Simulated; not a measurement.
Convergence of In2Se3 with the k-point mesh

These are results of an electronic-structure code, DFT PBE, scalar-relativistic, plane waves, PAW, not measurements.

```cif
data_structure
_symmetry_space_group_name_H-M 'P 1'
_symmetry_Int_Tables_number 1
_cell_length_a 3.9929
_cell_length_b 4.0509
_cell_length_c 9.9679
_cell_angle_alpha 91.036
_cell_angle_beta 89.952
_cell_angle_gamma 59.387
_cell_volume 138.73
loop_
_atom_site_label
_atom_site_type_symbol
_atom_site_fract_x
_atom_site_fract_y
_atom_site_fract_z
_atom_site_occupancy
In1 In 0.35543 0.33185 0.81471 1
In2 In 0.65069 0.69514 0.17993 1
Se1 Se 0.00541 0.01023 0.00361 1
Se2 Se 0.32110 0.34796 0.33082 1
Se3 Se 0.67969 0.66794 0.67457 1
```

The plane-wave cutoff is 420 eV. The occupation rule is Gaussian smearing, 0.01 eV. The spin treatment is unpolarised.

The atoms are held and the k-point mesh is swept. Energies are extrapolated to zero smearing and count from the reference run, 8×8×4. The cell was strained and its atoms displaced at random, so that forces don't vanish. The meshes are Γ-centred. Pressure is positive in compression.

Times are rough; the reference took 29 s on 1 thread of Intel(R) Xeon(R) 6975P-C (Granite Rapids) (shared host), peak memory 0.79 GiB.

(1) Tried: 1×1×1, 2×2×1, 4×4×1, 4×4×2, 6×6×2, 8×8×4. From which k-point mesh on does the energy per atom stay within 100, 10 and 1 meV of the reference?

Answers

(1) 4×4×1 for 100 meV, 6×6×2 for 10 meV, none but the reference for 1 meV. The reference itself isn't shown to be converged. At 6×6×2, where the energy is within 10 meV, force components still miss by up to 0.109 eV/Å, where the largest force is 1.117 eV/Å.

```csv
mesh,ΔE (meV/atom),P (GPa),largest change of a force component (eV/Å),irreducible points,wall time (s)
1×1×1,3404,23.37,1.619,1,0.73
2×2×1,495,2.99,0.957,4,1.4
4×4×1,45.5,-0.35,0.281,10,2.6
4×4×2,24.1,-0.45,0.319,20,4.5
6×6×2,1.59,-0.68,0.109,40,9.4
8×8×4,0.00,-0.69,0.000,132,29
```